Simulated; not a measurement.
# Li5NbO5 — quadrupolar parameters

The cell is a Materials Project structure (computed, not necessarily an observed phase), taken as it stands.

Space group C2/c (No. 15); a = 5.7530, b = 9.3946, c = 9.0920 Å, β = 104.54°.

| site | Wyckoff | site symmetry | x | y | z |
| --- | --- | --- | --- | --- | --- |
| Li1 | 8f | 1 | 0.3686 | 0.3272 | 0.4387 |
| Li2 | 8f | 1 | 0.6608 | 0.8841 | 0.0423 |
| Li3 | 4e | 2 | 0.5000 | 0.1720 | 0.2500 |
| Nb | 4e | 2 | 0.5000 | 0.5878 | 0.2500 |
| O13 | 8f | 1 | 0.6550 | 0.6712 | 0.1055 |
| O14 | 8f | 1 | 0.3162 | 0.1130 | 0.4114 |
| O17 | 4e | 2 | 0.5000 | 0.3863 | 0.2500 |

One atom of each set is listed; the run and its k-mesh use a cell of 22 atoms with edges of 5.51, 5.51, 9.09 Å.

Level of theory: DFT, r2SCAN, plane waves and PAW, scalar-relativistic, 500 eV cutoff, Γ-centred 4×4×3 k-points, Fermi–Dirac smearing 0.02 eV.

V_zz is the principal component of the electric field gradient with the largest magnitude, η = (V_xx − V_yy)/V_zz and C_Q = eQV_zz/h.

6Li: I = 1, Q = -0.8080 mb; Nb-93: I = 9/2, Q = -320.0 mb; ¹⁷O: I = 5/2, Q = -25.58 mb. Nuclear quadrupole moments: year-2017 set (Pyykkö).

```tsv
site	atoms	first shell	V_zz (10²¹ V/m²)	η	C_Q (MHz)
Li1	4	4 O at 1.94–2.12 Å; also 4 O at 3.22–3.31 Å	-0.10	0.71	0.002
Li2	4	5 O at 1.98–2.35 Å; also 1 Li at 2.62 Å	-0.11	0.84	0.002
Li3	2	5 O at 2.01–2.09 Å	0.13	0.58	-0.003
Nb	2	5 O at 1.89–2.04 Å	8.60	0.14	-66.6
O13	4	1 Nb at 1.93 Å, 4 Li at 1.94–2.09 Å	2.00	0.93	-1.24
O14	4	5 Li at 2.01–2.19 Å, 1 Nb at 2.04 Å	1.20	0.57	-0.745
O17	2	1 Nb at 1.89 Å, 5 Li at 2.01–2.35 Å	-0.66	0.01	0.409
```

At this cell the r2SCAN pressure is -6 GPa, so with r2SCAN the cell would shrink if it were relaxed. The entry's cell may itself be off. The largest force is 0.9 eV/Å, so the atoms aren't at the calculated equilibrium and relaxing them would move these values. Without spin–orbit coupling (the program notes it for Nb) the gradients can shift by some per cent, and by up to a factor of two, as the program warns. With these PAW files V_zz is typically within 2 to 3 % of all-electron values, but misses above 10 % occur on Li. Where η is near 1 the sign of V_zz means little.

The run behind this (22 atoms in its input) took 40 s on one thread of Intel Xeon Platinum 8488C (Sapphire Rapids). Launch command: `dft run input.yaml --threads 1 --pin off --max-ram 2560MiB --backend cpu --events-out ev --progress --plain --runs-dir out`. The host was shared, so the time is rough. The program was a development build.
